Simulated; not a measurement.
Crystal: SiOs.

```
Os Si
1.0
     2.93779    0.00000    0.00000
     0.00000    2.93779    0.00000
     0.00000    0.00000    2.93779
Os Si
1 1
Direct
  0.00000 0.00000 0.00000
  0.50000 0.50000 0.50000
```

The cell comes from a database or a generator and needn't be the stable form of this composition.

```yaml
Program: an electronic-structure code
Task: relaxation of cell and atoms
Functional: RPBE
Potentials_or_basis: all-electron LAPW, scalar-relativistic
Basis_error_allowed: 0.001 eV/atom
k_mesh: 9 × 9 × 9
Occupations: fermi-dirac, width 0.05 eV
Spin: no spin polarisation
```

At the start: volume 12.68 Å³/atom.

**Question.** How do energy, volume and symmetry change on relaxing?

**Answer.** Over 5 steps the energy falls by 12.5 meV/atom and the volume is 13.10 Å³/atom (+3.3 %); space group Pm-3m (No. 221, to 0.05 Å).

Step by step:
| step | energy change (eV) | largest force (eV/Å) | volume (Å³) |
| --- | --- | --- | --- |
| 1 | 0.0000 | 0.0000 | 25.35 |
| 2 | -0.0210 | 0.0000 | 26.54 |
| 3 | -0.0249 | 0.0000 | 26.22 |
| 4 | -0.0249 | 0.0000 | 26.19 |
| 5 | -0.0249 | 0.0000 | 26.19 |

Final structure:
```cif
data_structure
_symmetry_space_group_name_H-M 'P 1'
_symmetry_Int_Tables_number 1
_cell_length_a 2.9698
_cell_length_b 2.9698
_cell_length_c 2.9698
_cell_angle_alpha 90.000
_cell_angle_beta 90.000
_cell_angle_gamma 90.000
_cell_volume 26.19
loop_
_atom_site_label
_atom_site_type_symbol
_atom_site_fract_x
_atom_site_fract_y
_atom_site_fract_z
_atom_site_occupancy
Os1 Os 0.00000 0.00000 0.00000 1
Si1 Si 0.50000 0.50000 0.50000 1
```

Timing: the RPBE cell relaxation behind this (2 atoms in its input) took 10 s of wall time on one thread of AMD EPYC 9B45 (Zen 5), with a peak memory of 0.37 GiB. The command was `dft run input.yaml --threads 1 --pin off --max-ram 3072MiB --backend cpu --events-out ev --progress --plain --runs-dir out`. The host was shared, so the time is rough. The program was a development build.
